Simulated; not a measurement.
## SiTe2 under changes of volume

One of the cells (29.516 Å³/atom); the others are scaled copies at fixed shape and fractional positions:

```
Te Si
1.0
     3.80047    0.00000    0.00000
    -1.90024    3.29130    0.00000
     0.00000    0.00000    7.07909
Te Si
2 1
Direct
  0.66667 0.33333 0.22659
  0.33333 0.66667 0.77341
  0.00000 0.00000 0.00000
```

The cell comes from a database or a generator and needn't be the stable form of this composition.

* Program: an electronic-structure code
* Functional: PBE
* Potentials or basis: all-electron LAPW, scalar-relativistic
* Cutoff: 202 eV (chosen from the basis error)
* Basis error allowed: 0.001 eV/atom
* k mesh: 8 × 8 × 4
* Occupations: fermi-dirac, width 0.05 eV
* Spin: no spin polarisation

```csv
volume (Å³/atom),energy over the lowest point (meV/atom),pressure (GPa),largest force (eV/Å)
27.745,27.32,4.5,0.773
28.336,13.50,3.1,0.577
28.926,4.68,1.8,0.395
29.516,0.34,0.6,0.228
30.107,0.00,-0.4,0.073
30.697,?,?,?
31.287,9.73,-2.1,0.201
```

Q: What does the run at 30.697 Å³/atom give?

A: Energy over the lowest point 3.27 meV/atom; pressure -1.3 GPa; largest force 0.069 eV/Å.

Worked out: A Birch-Murnaghan fit of order 3 (a polynomial in V^(-2/3)) to the other rows has its minimum at 29.86 Å³/atom with B0 = V·E''(V) = 52 GPa and B' = 4.5 at fixed shape and positions, which overstates the stiffness. It gives 3.25 meV/atom at 30.697 Å³/atom, against the run's 3.27, and -dE/dV = -1.3 GPa, against -1.3.

Energies are extrapolated to zero smearing.

Caveats: this functional lacks dispersion, which binds the layers, so the pressure and a relaxed spacing across them are unreliable.

Time and hardware: 7 timed runs behind this (PBE single point; inputs of 3 atoms) took 9 to 9.7 s of wall time each (median 9.7 s), on 2 threads of Arm Neoverse V1. Launch command: `dft run input.yaml --threads 2 --pin off --max-ram 6144MiB --backend cpu --events-out ev --progress --plain --runs-dir out`. The hosts were shared, and the program was a development build.
